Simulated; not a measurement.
**HgTe — field gradients at the nuclei**

The cell is a Materials Project structure (computed, not necessarily an observed phase), atoms as given.

```cif
data_HgTe
_symmetry_space_group_name_H-M 'P3_121'
_symmetry_Int_Tables_number 152
_cell_length_a 4.6554
_cell_length_b 4.6554
_cell_length_c 10.4232
_cell_angle_alpha 90.000
_cell_angle_beta 90.000
_cell_angle_gamma 120.000
loop_
_atom_site_label
_atom_site_type_symbol
_atom_site_symmetry_multiplicity
_atom_site_Wyckoff_symbol
_atom_site_fract_x
_atom_site_fract_y
_atom_site_fract_z
Hg Hg 3 a 0.3161 0.3161 0.0000
Te Te 3 b 0.4856 0.4856 0.5000
```

One atom of each set is listed.

Computed with an electronic-structure code: DFT, PBE, plane waves and PAW, scalar-relativistic, 420 eV cutoff, Γ-centred 8×8×4 k-points, Fermi–Dirac smearing 0.01 eV.

C_Q = eQV_zz/h, which is 24.18 MHz for Q = 1 b and V_zz = 10²¹ V/m²; η = (V_xx − V_yy)/V_zz.

²⁰¹Hg: I = 3/2, Q = 387.0 mb. Q values from Pyykkö, Mol. Phys. 116, 1328 (2018).

(1) Which values are expected at the nuclei?

Results:

(1) 

```tsv
site	atoms	first shell	V_zz (10²¹ V/m²)	η	C_Q (MHz)
Hg	3	2 Te at 2.72 Å, angle 168°; also 2 Te at 3.33 Å	-41.7	0.09	-390
Te	3	2 Hg at 2.72 Å, angle 105°; also 2 Hg at 3.33 Å	-36.3	0.62	–
```

At Hg V_zz points along the line of its two bonds (within 1°). At Te V_zz stands upright on the plane of its two bonds (within 1°).

Te has no stable isotope with a ground-state quadrupole moment in the table, so no C_Q is given.

Spin–orbit coupling is left out, which by the program's warning shifts gradients at and beside heavy atoms such as Hg by some per cent, and by up to a factor of two.

The run behind this (6 atoms in its input) needed 48 s of wall time on one thread of Arm Neoverse V2, with a peak memory of 0.6 GiB. The command was `dft run input.yaml --threads 1 --pin off --max-ram 3072MiB --backend cpu --events-out ev --progress --plain --runs-dir out`. The host was shared, and the program was a development build.
